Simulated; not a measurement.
Below is a relaxed structure of MnNi3. It was relaxed at this level from a cell as deposited in COD.

The calculation used DFT PBE, scalar-relativistic, plane waves, PAW. Cutoff 420 eV, Γ-centred mesh, Gaussian smearing, collinear spin.

```yaml
crystal:
  lattice:
    - [3.56656, 0.00000, 0.00000]
    - [0.00000, 3.56656, 0.00000]
    - [0.00000, 0.00000, 3.56656]
  atoms:
    - { symbol: Mn, position: [0.00000, 0.00000, 0.00000] }
    - { symbol: Ni, position: [0.00000, 0.50000, 0.50000] }
    - { symbol: Ni, position: [0.50000, 0.00000, 0.50000] }
    - { symbol: Ni, position: [0.50000, 0.50000, 0.00000] }
```

The zero of energy is the elements' standard structures at the same level; no fitted shifts are applied.

**Question.** Find its symmetry and describe it.

**Answer.** Pm-3m (No. 221), the Cu3Au (L1_2) type. Conventional cell: a = 3.567 Å. Around Mn lie 12 Ni at 2.52 Å; around Ni lie 4 Mn at 2.52 Å and 8 Ni at 2.52 Å.

**Question.** How far does it lie from the elements in energy?

**Answer.** −0.10 eV/atom. A negative formation energy is needed for stability but isn't enough: competing phases decide.

**Question.** Is it a metal?

**Answer.** Yes, bands cross the Fermi level on the 14×14×14 mesh.

**Question.** Which magnetic moments does it keep?

**Answer.** 1.23 μB per atom net, the space between the atoms included; by site: Mn 3.2; Ni 0.6 (×3) μB.

The last run used collinear spin, a 14×14×14 mesh for its 4-atom cell and Gaussian smearing of 0.10 eV. The magnetic state reached may not be the lowest. A structure relaxed within its symmetry needn't be a true minimum.

Wall times with 4 atoms in the input, where recorded: PBE single point, 12 s; PBE cell relaxation, 4.6 min. They ran on one thread of Intel Xeon Platinum 8259CL (Skylake/Cascade Lake). Launch command: `dft run input.yaml --threads 1 --pin off --max-ram 2560MiB --backend cpu --events-out ev --progress --plain --runs-dir out`. The times give a sense of scale, and aren't a controlled comparison. The hosts were shared, so the times are rough. The program was a development build.
